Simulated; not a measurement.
# CrAgS2 under changes of volume

One of the cells (18.080 Å³/atom); the others are scaled copies at fixed shape and fractional positions:

```xyz
4
Lattice="1.7487 1.0096 6.8270 -1.7487 1.0096 6.8270 0.0000 -2.0192 6.8270" Properties=species:S:1:pos:R:3 pbc="T T T"
Ag    0.0000    0.0000   17.2860
Cr    0.0000    0.0000    0.0000
S     0.0000    0.0000    5.4459
S     0.0000    0.0000   14.9245
```

```yaml
Program: an electronic-structure code
Functional: RPBE
Potentials_or_basis: built-in PAW
Cutoff: "420 eV (not typed: the program's choice for these potentials)"
k_mesh: 9 × 9 × 9
Occupations: fermi-dirac, width 0.05 eV
Spin: collinear spin, ferromagnetic start
Starting_moments: "[0.0, 3.0, 0.0, 0.0] μB"
```

```csv
volume (Å³/atom),energy over the lowest point (meV/atom),pressure (GPa),gap on the mesh (eV),largest force (eV/Å)
16.995,?,?,?,?
17.357,40.50,8.6,0.70,0.445
17.718,23.75,6.3,0.78,0.456
18.080,11.79,4.3,0.86,0.510
18.441,4.13,2.5,0.89,0.560
18.803,0.33,0.9,0.87,0.607
19.164,0.00,-0.6,0.84,0.652
```

Question: What does the run at 16.995 Å³/atom give?

Answer: Energy over the lowest point 62.60 meV/atom; pressure 11.1 GPa; gap on the mesh 0.61 eV; largest force 0.487 eV/Å.

Worked out: A Birch-Murnaghan fit of order 3 (a polynomial in V^(-2/3)) to the other rows has its minimum at 19.02 Å³/atom with B0 = V·E''(V) = 76 GPa and B' = 4.7 at fixed shape and positions, which overstates the stiffness. It gives 62.65 meV/atom at 16.995 Å³/atom, against the run's 62.60, and -dE/dV = 11.1 GPa, against 11.1. A parabola through the other rows of the gap, of slope 7.46 eV per unit of ln V there, extrapolates to 0.56 eV, against the run's 0.61.

Energies are extrapolated to zero smearing.

Caveats: odd divisions of the mesh miss points on the zone boundary, where band edges often lie, so the gap on the mesh can be too wide; a cell with one magnetic atom can't hold antiferromagnetic order, which such compounds often take; the PAW data sets come from PBE, with cores solved anew for the run's functional, which leaves a small shift of forces and pressure.

A mesh can miss the band edges. Spin-orbit coupling on Ag is left out.

Run times: 7 timed runs behind this (RPBE single point; inputs of 4 atoms) took 41 to 53 s of wall time each (median 48 s), on 2 threads of Intel Xeon at 2.5 GHz (Skylake/Cascade Lake). Launch command: `dft run input.yaml --threads 2 --pin off --max-ram 5120MiB --backend cpu --events-out ev --progress --plain --runs-dir out`. The hosts were shared, and the program was a development build.
